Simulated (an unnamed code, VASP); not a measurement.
## MgF2: VASP beside the unnamed code

```
Mg F
1.0
     4.69593    0.00000    0.00000
     0.00000    4.70046    0.00000
     0.00000    0.00000    3.09290
Mg F
2 4
Direct
  0.50000 0.50000 0.50000
  0.00000 0.00000 0.00000
  0.80344 0.19629 0.50000
  0.19656 0.80371 0.50000
  0.30344 0.30371 0.00000
  0.69656 0.69629 0.00000
```

The cell comes from a database or a generator and needn't be the stable form of this composition.

Alike in both runs: task single point; functional PBE; k mesh 6 × 6 × 8; occupations gaussian, width 0.02 eV; no spin polarisation.

```csv
,VASP,unnamed code
version,VASP 6.6.1,unnamed code
potentials or method,"VASP PAW PBE potentials, release 64 (Mg, F)","scalar-relativistic, plane waves, PAW"
plane-wave cutoff (eV),520,420
valence electrons in the cell,32,48
```

```tsv
	VASP	unnamed code	unnamed code less VASP
gap on the k mesh at the Fermi level (eV)	6.79	6.83	+0.041
least direct gap on the mesh (eV)	6.79	6.83	+0.041
pressure (GPa)	-0.8	0.0	+0.82
largest component of the traceless stress (GPa)	0.06	0.02	-0.034
```

The two sets of potentials don't hold the same shells in valence.

A k mesh can miss the band edges.

Cost of the runs:

- unnamed code: 28 s of wall time on 2 threads (processor not recorded), started by `dft run input.yaml --threads 2 --pin off --max-ram 5120MiB --backend cpu --events-out ev --progress --plain --runs-dir out`.

Each run was timed once on a shared host, so it is rough. A run may also have computed things that aren't shown. The unnamed code was a development build.
